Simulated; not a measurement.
Before relaxation, O over the place (0/3, 1/3) of the surface cell, counted from the highest slab atom, its height relaxed (BN, P6_3/mmc (No. 194), (0 0 1) face):

```xyz
11
Lattice="2.5064 0.0000 0.0000 -1.2532 2.1706 0.0000 0.0000 0.0000 32.2337" Properties=species:S:1:pos:R:3 pbc="T T T"
B     1.2532    0.7235    8.5000
N     0.0000    1.4471    8.5000
B     0.0000    1.4471   11.8084
N     1.2532    0.7235   11.8084
B     1.2532    0.7235   15.1168
N     0.0000    1.4471   15.1168
B     0.0000    1.4471   18.4253
N     1.2532    0.7235   18.4253
B     1.2532    0.7235   21.7337
N     0.0000    1.4471   21.7337
O     0.8355    1.4471   22.9937
```

Theory: DFT PBE+D3(BJ), scalar-relativistic, plane waves, PAW. Settings: cutoff 420 eV, Γ-centred mesh 12×12×1 on the computed 11-atom cell, Gaussian smearing of 0.05 eV; collinear spin from starting moments 0 0 0 0 0 0 0 0 0 0 2 μB. The cell repeats along c with a dipole correction in the vacuum.

Atoms 1, 2, 3, 4, 5, 6, 7, 8, 9, 10 (counted from 1) are held. Atom 11 may move along c only. The cell is fixed. Force threshold 0.02 eV/Å.

Task: Where does it end?

Result: The energy falls by 0.003 eV in 4 steps, to:

```yaml
crystal:
  lattice:
    - [2.50644, 0.00000, 0.00000]
    - [-1.25322, 2.17064, 0.00000]
    - [0.00000, 0.00000, 32.23369]
  atoms:
    - { symbol: B, position: [0.66667, 0.33333, 0.26370] }
    - { symbol: N, position: [0.33333, 0.66667, 0.26370] }
    - { symbol: B, position: [0.33333, 0.66667, 0.36634] }
    - { symbol: N, position: [0.66667, 0.33333, 0.36634] }
    - { symbol: B, position: [0.66667, 0.33333, 0.46898] }
    - { symbol: N, position: [0.33333, 0.66667, 0.46898] }
    - { symbol: B, position: [0.33333, 0.66667, 0.57162] }
    - { symbol: N, position: [0.66667, 0.33333, 0.57162] }
    - { symbol: B, position: [0.66667, 0.33333, 0.67425] }
    - { symbol: N, position: [0.33333, 0.66667, 0.67425] }
    - { symbol: O, position: [0.66667, 0.66667, 0.71382] }
```

The end is the local minimum or symmetric point that this start leads to.

Cost: 1 run of about 6.8 core-minutes, on AMD EPYC 7R43 (Zen 3) (shared hosts).